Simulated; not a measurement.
## MgZn3: what symmetry allows forces and stress to be

```xyz
4
Lattice="4.0880 -0.2380 -0.2380 -0.2380 4.0880 0.2380 -0.2380 0.2380 4.0880" Properties=species:S:1:pos:R:3 pbc="T T T"
Mg    0.1146   -0.1146   -0.1146
Zn    1.7847    1.9027   -0.0034
Zn    1.9474   -0.0034    2.0653
Zn   -0.2346    2.3033    2.1407
```

Method: DFT PBE, scalar-relativistic, plane waves, PAW.

Plane waves to 420 eV, a k mesh through Γ of 9×9×9 on the computed 4-atom cell and Gaussian smearing (0.10 eV); no spin polarisation.

This distorted cell has space group R3, with 3 operations.

**Question.** Without a calculation: in which directions can each atom feel a force?

**Answer.** A force must be left unchanged by every operation that keeps its atom in place, so it lies in the space that those operations leave fixed. Atoms that the group maps onto each other feel forces of one size.
```tsv
atom	site symmetry	operations at the site	equivalent to atom	allowed force (Cartesian)
Mg1	3.	3	1	along (-0.58, 0.58, 0.58)
Zn2	1	1	2	any direction
Zn3	1	1	2	any direction
Zn4	1	1	2	any direction
```

That leaves 4 independent force components of 12, tied by 1 condition that the forces sum to zero, so 3 remain. A relaxation in this cell that keeps the symmetry moves the atoms in these directions alone.

**Question.** And the stress tensor?

**Answer.** It must be invariant under the point group, which leaves 2 independent components: xx = yy, xx = zz, yy = zz, xz = xy. Further linear relations between components hold in this frame.

**Question.** Do the computed values obey this?

**Answer.** Yes. Forces (eV/Å):
```
Mg1 -0.290  0.290  0.290
Zn2  0.633  0.021  0.322
Zn3 -0.021  0.322 -0.633
Zn4 -0.322 -0.633  0.021
```

Stress (GPa, compression positive, xx yy zz yz xz xy): 1.69 1.69 1.69 -1.53 1.53 1.53. The program imposes the same operations on density, forces and stress, so this confirms the analysis and is no independent test of the calculation.

The PBE single point behind this (4 atoms in its input) needed 21 s of wall time on one thread (processor not recorded). The program was a development build.
